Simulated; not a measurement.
HfS2:

```
Hf S
1.0
     3.63966    0.00000    0.00000
    -1.81983    3.15204    0.00000
     0.00000    0.00000    6.05556
Hf S
1 2
Cartesian
  0.0000 0.0000 0.0000
  0.0000 2.1014 1.4294
  1.8198 1.0507 4.6262
```

The cell is a database's computed one.

```yaml
Program: an electronic-structure code
Task: relaxation of cell and atoms
Functional: BLYP
Dispersion: D3(BJ)
Potentials_or_basis: built-in PAW
Cutoff: "420 eV (not typed: the program's choice for these potentials)"
k_mesh: 8 × 8 × 5
Occupations: fermi-dirac, width 0.05 eV
Spin: no spin polarisation
```

At the start: volume 23.16 Å³/atom.

**Question.** Where does the relaxation end?

**Answer.** It ends after 7 steps and the volume is 21.24 Å³/atom (-8.3 %); space group P-3m1 (No. 164, to 0.05 Å).

Step by step:
```csv
step,energy change (eV),largest force (eV/Å),volume (Å³)
1,0.0000,0.4581,69.47
2,-0.0511,0.5468,64.23
3,-0.0848,0.1637,64.40
4,-0.0891,0.0388,63.50
5,-0.0893,0.0050,63.51
6,-0.0894,0.0006,63.73
7,-0.0888,0.0008,63.73
```

Final structure:
```
Hf S
1.0
     3.62661    0.00000    0.00000
    -1.81331    3.14074    0.00000
     0.00000    0.00000    5.59493
Hf S
1 2
Cartesian
  0.0000 0.0000 0.0000
  0.0000 2.0938 1.4519
  1.8133 1.0469 4.1430
```

Caveat: the plane-wave basis is chosen anew once the cell has moved, so the energies of steps on either side of that aren't comparable; the PAW data sets come from PBE, with cores solved anew for the run's functional, which leaves a small shift of forces and pressure.

The BLYP+D3(BJ) cell relaxation behind this (3 atoms in its input) needed 50 s of wall time on 2 threads of Intel Xeon at 2.5 GHz (Skylake/Cascade Lake), with a peak memory of 0.41 GiB. The command was `dft run input.yaml --threads 2 --pin off --max-ram 5632MiB --backend cpu --events-out ev --progress --plain --runs-dir out`. The host was shared with other jobs. The program was a development build.
